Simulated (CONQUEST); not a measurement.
# ZnAg (Pm-3m) in CONQUEST: reference runs

Aim: a first look at ZnAg with PBE, on the cell as given and on a disturbed one.

Program: CONQUEST 1.3. These are calculated values, not measurements. Logs are shortened: lines on timing, memory, paths and dates and some standing lists are left out, and cuts for length are marked.

### Step 1. The structure

It takes space group Pm-3m (No. 221, cubic). The conventional cell has a = 3.156 Å, b = 3.156 Å, c = 3.156 Å, α = 90.00°, β = 90.00°, γ = 90.00°. Ag (site symmetry m-3m) is surrounded by 8 Zn at 2.73 Å. Zn (site symmetry m-3m) is surrounded by 8 Ag at 2.73 Å.

### Step 2. Single point, PBE

Input file Conquest_input:

```
IO.Title ZnAg
IO.Coordinates coords.dat
IO.FractionalAtomicCoords T
IO.Iprint 2
IO.Iprint_init 1
General.NumberOfSpecies 2
General.PseudopotentialType hamann
AtomMove.TypeOfRun static
AtomMove.FullStress T
Grid.GridCutoff 120
DM.SolutionMethod diagon
Diag.MPMesh T
Diag.GammaCentred T
Diag.MPMeshX 8
Diag.MPMeshY 8
Diag.MPMeshZ 8
Diag.kT 0.00183747
minE.SCTolerance 1e-6
SC.MaxIters 100
IO.AtomChargeOutput T
IO.DumpChargeDensity T
IO.DumpTotPot T
%block ChemicalSpeciesLabel
1 107.870 Ag
2 65.390 Zn
%endblock
```

Input file coords.dat:

```
    5.9639756493     0.0000000000     0.0000000000
    0.0000000000     5.9639756493     0.0000000000
    0.0000000000     0.0000000000     5.9639756493
2
  0.0000000000   0.0000000000   0.0000000000 1 T T T
  0.5000000000   0.5000000000   0.5000000000 2 T T T
```

Potentials or basis: PseudoDojo NC PBE, DZP, grid cutoff 120 Ha.

Run with:

```bash
Conquest
```

Output:

```text
Simulation cell dimensions:     5.9640 a0 x     5.9640 a0 x     5.9640 a0

      Atomic coordinates (a0)
         Atom         X         Y         Z  Species
            1    0.0000    0.0000    0.0000        1
            2    2.9820    2.9820    2.9820        2

         Monkhorst-Pack mesh:   8 x   8 x   8 gamma-centred
        This calculation includes non-local pseudopotentials,
         with a maximum core radius of      7.33347369

    Job title: ZnAg
    Job to be run: static calculation

    Ground state search:
      Support functions represented with PAO basis
      1:1 PAO to SF mapping
      Non-spin-polarised electrons
      Solving for the K matrix using diagonalisation
      Using Fermi-Dirac smearing

    Integration grid size:     32 x   32 x   32

    Integration grid spacing:  0.186 a0 x 0.186 a0 x 0.186 a0

    Number of species:  2
    --------------------------------------------------------
    |   #  mass (au)  Charge (e)  SF Rad (a0)  NSF  Label  |
    --------------------------------------------------------
    |   1    107.870      19.000        7.641   19  Ag     |
    |   2     65.390      20.000        6.523   19  Zn     |
    --------------------------------------------------------
          SCF tolerance:                 0.00000100
          SCF iterations:               100

    The functional used will be GGA PBE96

           radial cut-off to be used is taken to be max PAO cut-off radius for this species:    7.333474

           greatest ang. mom. for making density from PAOs:  2

           radial cut-off to be used is taken to be max PAO cut-off radius for this species:    6.252882

           greatest ang. mom. for making density from PAOs:  2
    Minimum blocs/proc is      512. Maximum blocs/proc is      512
    set_atom_dens: In set_atomic_density, electrons :      39.000000000000
 matrix_size & matrix_size_padH =           38          38

    Screened ion int: energy:    -308.587363625536 Ha

    new_SC_potl: Starting.  Tolerance:  0.10000E-05

    PulayMixSC: Starting Pulay mixing, A_up =  0.500 A_dn =  0.500
    PulayMixSC: Spin non-polarised calculation.
          Harris-Foulkes Energy            :      -364.064328908327639 Ha
          GroundState Energy (E-(1/2)TS)   :      -364.064420893961426 Ha
          Free Energy (E-TS)               :      -364.064512879595213 Ha
          DFT Total Energy                 :      -364.022059540215594 Ha
          Total number of electrons        :        38.999999999998877
    PulayMixSC: Pulay iteration     1 residual:              0.27206E-02
          Harris-Foulkes Energy            :      -364.046535442097365 Ha
          GroundState Energy (E-(1/2)TS)   :      -364.046567659506536 Ha
          Free Energy (E-TS)               :      -364.046599876915707 Ha
          DFT Total Energy                 :      -364.043378627156187 Ha
          Total number of electrons        :        39.000008785020917
    PulayMixSC: Pulay iteration     2 residual:              0.72118E-03
          Harris-Foulkes Energy            :      -364.045399173690214 Ha
          GroundState Energy (E-(1/2)TS)   :      -364.045438659706122 Ha
          Free Energy (E-TS)               :      -364.045478145722029 Ha
          DFT Total Energy                 :      -364.045178238886592 Ha
          Total number of electrons        :        39.000014482715684
    PulayMixSC: Pulay iteration     3 residual:              0.35997E-03
          Harris-Foulkes Energy            :      -364.045311474954360 Ha
          GroundState Energy (E-(1/2)TS)   :      -364.045348796341216 Ha
          Free Energy (E-TS)               :      -364.045386117728071 Ha
          DFT Total Energy                 :      -364.045297583563638 Ha
          Total number of electrons        :        39.000016859158833
    PulayMixSC: Pulay iteration     4 residual:              0.14298E-03
          Harris-Foulkes Energy            :      -364.045301391044575 Ha
          GroundState Energy (E-(1/2)TS)   :      -364.045339057763101 Ha
          Free Energy (E-TS)               :      -364.045376724481571 Ha
          DFT Total Energy                 :      -364.045301364811507 Ha
          Total number of electrons        :        39.000018956153909
    PulayMixSC: Pulay iteration     5 residual:              0.52315E-05
          Harris-Foulkes Energy            :      -364.045301179058583 Ha
          GroundState Energy (E-(1/2)TS)   :      -364.045338844725336 Ha
          Free Energy (E-TS)               :      -364.045376510392089 Ha
          DFT Total Energy                 :      -364.045301175593522 Ha
          Total number of electrons        :        39.000018318681498
    PulayMixSC: Pulay iteration     6 residual:              0.64268E-06
    PulayMixSC: Reached SCF tolerance of  0.64268E-06 after      6 iterations
      | Number of electrons      =        39.000018
      |* band energy as 2Tr[K.H] =       -56.666096744037418 Ha
      |  screened ion-ion energy =      -308.587363625536227 Ha
      |  Ha correction           =         2.136699540009412 Ha
      |  XC correction           =        -0.928531745704737 Ha
      | GS Energy as E-(1/2)TS   =      -364.045338844725336 Ha
      | Free Energy as E-TS      =      -364.045376510392089 Ha
      |* Harris-Foulkes energy   =      -364.045301179058583 Ha
      |* DFT total energy        =      -364.045301175593522 Ha
      |  estimated accuracy      =        -0.000000003465061 Ha

    force: Forces on atoms (Ha/a0)
    force:  Atom   X              Y              Z
    force:     1   0.0000000000  -0.0000000000   0.0000000000
    force:     2   0.0000000000  -0.0000000000  -0.0000000000

    force: Maximum force :        0.00000000(Ha/a0) on atom         2 in z direction
    force: Force Residual:        0.00000000 Ha/a0
    force: Total stress:         -4.11316332     0.00000000     0.00000000 GPa
                             0.00000000    -4.11316332     0.00000000
                             0.00000000     0.00000000    -4.11316332
    force: Average pressure:      4.11316332 GPa

    force: Finished force
    get_E_and_F: Change in energy during last step of electronic optimisation:  0.21199E-06

    BIBLIOGRAPHY: Please consider citing the following references in the conquest.bib file

    CONQUEST:         Bowler2002pt, Miyazaki2004, Nakata2020
    Basis:            Bowler2019
    DM:               Bowler:2006xr
    Pseudopotentials: Hamann2013, Bowler2019
    XC functional:    Perdew1996
```

It took 93 s on 1 thread of Intel Xeon Platinum 8375C at 2.90GHz (Ice Lake), shared host; peak memory 0.4 GiB.

What came out:

| Property | Result |
| --- | --- |
| Free energy | -9906.1794 eV |
| Pressure | 4.1 GPa |
| Band gap on the k mesh | none (metal or under the smearing width) |
| Mulliken charges | Ag +0.15; Zn -0.15 e |

Levels at points of the mesh, in eV from the Fermi level:
```csv
k point,band 16,band 17,band 18,band 19,band 20,band 21,band 22,band 23,band 24,band 25
"(0.00, 0.00, 0.00)",-5.44,-4.30,-4.30,-4.30,6.04,6.04,6.04,10.82,12.12,12.12
"(0.00, 0.00, 0.50)",-5.09,-5.08,-5.08,-4.43,-2.51,11.20,11.20,12.58,12.58,12.74
"(0.00, 0.50, 0.00)",-5.09,-5.08,-5.08,-4.43,-2.51,11.20,11.20,12.58,12.58,12.74
"(0.00, 0.50, 0.50)",-4.50,-4.50,-3.94,-1.37,-1.37,1.51,2.48,12.34,18.09,18.63
"(0.50, 0.00, 0.00)",-5.09,-5.08,-5.08,-4.43,-2.51,11.20,11.20,12.58,12.58,12.74
"(0.50, 0.00, 0.50)",-4.50,-4.50,-3.94,-1.37,-1.37,1.51,2.48,12.34,18.09,18.63
"(0.50, 0.50, 0.00)",-4.50,-4.50,-3.94,-1.37,-1.37,1.51,2.48,12.34,18.09,18.63
"(0.50, 0.50, 0.50)",-6.14,-3.91,-3.91,2.08,4.63,4.63,4.63,5.01,5.01,5.01
```

Caveat: Mulliken charges move with the basis; the basis of atomic orbitals isn't converged, which shifts pressures, moduli and gaps.

### Step 3. Single point, PBE (atoms moved at random, drawn with an rms of 0.05 Å)

Conquest_input, as its differences from that of step 2:

```diff
@@ -20,4 +20,2 @@
 IO.AtomChargeOutput T
-IO.DumpChargeDensity T
-IO.DumpTotPot T
 %block ChemicalSpeciesLabel
```

Input file coords.dat:

```
    5.9639756493     0.0000000000     0.0000000000
    0.0000000000     5.9639756493     0.0000000000
    0.0000000000     0.0000000000     5.9639756493
2
  0.0154050000   0.0015670000   0.0091360000 1 T T T
  0.4961390000   0.5062040000   0.4897380000 2 T T T
```

Potentials or basis: PseudoDojo NC PBE, DZP, grid cutoff 120 Ha.

Run with:

```bash
Conquest
```

Wall time 95 s (1 thread of Intel Xeon Platinum 8375C at 2.90GHz (Ice Lake), shared host); peak memory 0.4 GiB.

The run converged. Its results:

```yaml
Pressure: 4.1 GPa
Band_gap_on_the_k_mesh: none (metal or under the smearing width)
Mulliken_charges: Ag +0.15; Zn -0.15 e
```

Stress tensor (GPa, compression positive):
```
 4.10 -0.07  0.29
-0.07  4.31  0.02
 0.29  0.02  4.02
```

Levels at points of the mesh, in eV from the Fermi level:
| k point | band 18 | band 19 | band 20 | band 21 | band 22 | band 23 |
| --- | --- | --- | --- | --- | --- | --- |
| (0.00, 0.00, 0.00) | -4.31 | -4.31 | 6.04 | 6.05 | 6.06 | 10.78 |
| (0.00, 0.00, 0.50) | -5.01 | -4.43 | -2.52 | 11.10 | 11.15 | 12.60 |
| (0.00, 0.50, 0.00) | -4.99 | -4.43 | -2.52 | 11.11 | 11.15 | 12.58 |
| (0.00, 0.50, 0.50) | -3.95 | -1.37 | -1.37 | 1.52 | 2.47 | 12.36 |
| (0.50, 0.00, 0.00) | -5.01 | -4.43 | -2.52 | 11.09 | 11.15 | 12.60 |
| (0.50, 0.00, 0.50) | -3.94 | -1.37 | -1.37 | 1.52 | 2.47 | 12.35 |
| (0.50, 0.50, 0.00) | -3.95 | -1.37 | -1.37 | 1.51 | 2.48 | 12.35 |
| (0.50, 0.50, 0.50) | -3.92 | 2.09 | 4.42 | 4.46 | 4.62 | 5.02 |

Caveat: Mulliken charges move with the basis; the real-space grid is too coarse here: the forces don't sum to zero and aren't listed, and the energy moves when atoms move against the grid; the basis of atomic orbitals isn't converged, which shifts pressures, moduli and gaps.
